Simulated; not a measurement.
Input of a run:

The input input.yaml:

```yaml
crystal:
  lattice:
    - [5.1487, 0.0, 0.0]
    - [0.0, 5.2023, 0.0]
    - [-0.8477618041, 0.0, 5.2551587544]
  atoms:
    - { symbol: Zr, position: [0.2762, 0.4603, 0.709] }
    - { symbol: Zr, position: [0.7238, 0.9603, 0.791] }
    - { symbol: Zr, position: [0.7238, 0.5397, 0.291] }
    - { symbol: Zr, position: [0.2762, 0.0397, 0.209] }
    - { symbol: O, position: [0.0694, 0.1685, 0.8463] }
    - { symbol: O, position: [0.9306, 0.6685, 0.6537] }
    - { symbol: O, position: [0.9306, 0.8315, 0.1537] }
    - { symbol: O, position: [0.0694, 0.3315, 0.3463] }
    - { symbol: O, position: [0.449, 0.7441, 0.9792] }
    - { symbol: O, position: [0.551, 0.2441, 0.5208] }
    - { symbol: O, position: [0.551, 0.2559, 0.0208] }
    - { symbol: O, position: [0.449, 0.7559, 0.4792] }
hamiltonian:
  xc: pbe
  pseudopotentials: { kind: paw }
  hubbard: { sites: [{ species: Zr, l: d, u_eff: 6.2 }] }
kpoints:
  mp_grid: { grid: [5, 5, 5] }
  band_path:
    path:
      - [[0.0, 0.0, 0.0], [0.0, 0.0, 0.5], [-0.433986103, 0.0, 0.5714582014], [-0.5, 0.0, 0.5], [-0.5, 0.5, 0.5], [-0.566013897, 0.5, 0.4285417986], [-0.5, 0.5, 0.0], [-0.5, 0.0, 0.0], [-0.566013897, 0.0, 0.4285417986]]
      - [[-0.433986103, 0.5, 0.5714582014], [0.0, 0.5, 0.5], [0.0, 0.5, 0.0]]
      - [[0.0, 0.0, 0.5], [0.0, 0.5, 0.5]]
    npoints: 10
scf:
  occupations: { method: fermi_dirac, width: 0.05 }
  n_extra_bands: 30
output:
  forces: true
  stress: true
  eigenvalues: true
  fatbands: true
  write_density: true
  write_potential: true
  elf: true
  volumetric_format: npy
```

Potentials or basis: built-in PAW.

Run with:

```bash
$ dft run input.yaml --threads 2 --pin off --max-ram 5120MiB --backend cpu --events-out ev --progress --plain --runs-dir out
```

**Question.** Predict the band gap along the path.

**Answer.** 4.79 eV, indirect (least direct gap 4.83 eV).

**Question.** Predict the largest force.

**Answer.** 0.263 eV/Å.

Levels at the corners of the path, in eV from the valence-band top:
```csv
point,band 46,band 47,band 48,band 49,band 50,band 51
Γ,-0.58,-0.29,0.00,4.98,5.59,5.67
Y,-0.90,-0.49,-0.49,5.29,5.29,5.74
H,-0.75,-0.65,-0.35,4.94,5.14,5.78
C,-1.00,-0.49,-0.49,5.03,5.03,5.82
E,-1.06,-0.73,-0.73,5.21,5.21,5.60
M1,-1.06,-0.71,-0.71,5.22,5.22,5.63
A,-1.01,-0.59,-0.59,5.30,5.30,5.62
X,-0.55,-0.44,-0.07,4.79,5.52,5.64
H1,-0.75,-0.65,-0.35,4.94,5.14,5.78
M,-1.06,-0.71,-0.71,5.22,5.22,5.63
D,-0.90,-0.69,-0.69,5.45,5.45,5.65
Z,-0.77,-0.49,-0.49,5.41,5.41,5.92
Y,-0.90,-0.49,-0.49,5.29,5.29,5.74
D,-0.90,-0.69,-0.69,5.45,5.45,5.65
```

**The experiment to reproduce.**

From “The Role of Oxygen Vacancies in Phase Transition and the Optical Absorption Properties within Nanocrystalline ZrO2”, 2024, pmc:11173411, for a bulk crystal of ZrO2: band gap 5.83 eV (direct).

A measured gap of ZrO2 is 5.83 eV (direct; quoted in “The Role of Oxygen Vacancies in Phase Transition and the Optical Absorption Properties within Nanocrystalline ZrO2”, 2024, pmc:11173411); the calculated 4.79 eV misses it by -1.04 eV. Spin-orbit coupling on Zr is left out. The value is that of PBE+U, without temperature or zero-point motion.

Run time: the PBE+U band structure behind this (12 atoms in its input) needed 55 s on 2 threads of Arm Neoverse V1, with a peak memory of 1.4 GiB. The host was shared, and the program was a development build.
